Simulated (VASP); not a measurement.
CdSe: single point with PBEsol

The system is CdSe.

```
Cd Se
1.0
     0.00000    3.04670    3.04670
     3.04670    0.00000    3.04670
     3.04670    3.04670    0.00000
Cd Se
1 1
Cartesian
  0.0000 0.0000 0.0000
  3.0467 3.0467 3.0467
```

Measurements of this composition are mostly on another form, of space group No. 186.

The cell isn't the ideal one: Hg replaced by Cd, lengths x 1.029, strained and moved within the space group.

| Item | Value |
| --- | --- |
| Program | VASP 6.6.1 |
| Task | single point |
| Functional | PBEsol |
| Potentials or basis | VASP PAW PBE potentials, release 64 (Cd, Se) |
| Cutoff | 520 eV |
| k mesh | 6 × 6 × 6 |
| Occupations | gaussian, width 0.1 eV |
| Spin | no spin polarisation |
| Dipole correction | no |
| Further INCAR settings | ALGO = Normal; EDIFF = 1e-06; NBANDS = 16 |

```json
{
 "Pressure": "-9.3 GPa",
 "Band gap on the k mesh": "none (metal or under the smearing width)"
}
```

Levels at points of the mesh, in eV from the Fermi level:
```
           k point  band 7  band 8  band 9  band 10  band 11  band 12
(0.00, 0.00, 0.00)   -0.60   -0.42   -0.42    -0.42     8.39     8.39
(0.50, 0.00, 0.00)   -4.17   -0.09   -0.09     2.93     4.59     5.14
(0.50, 0.50, 0.00)   -3.17   -1.54   -1.54    -0.55     5.53     8.36
```

It took 5.6 s on 1 thread of Intel(R) Xeon(R) 6975P-C (Granite Rapids), on a shared host, peak memory 0.18 GiB.

Caveat: the PAW data sets were made with another functional, which shifts forces and pressure a little.
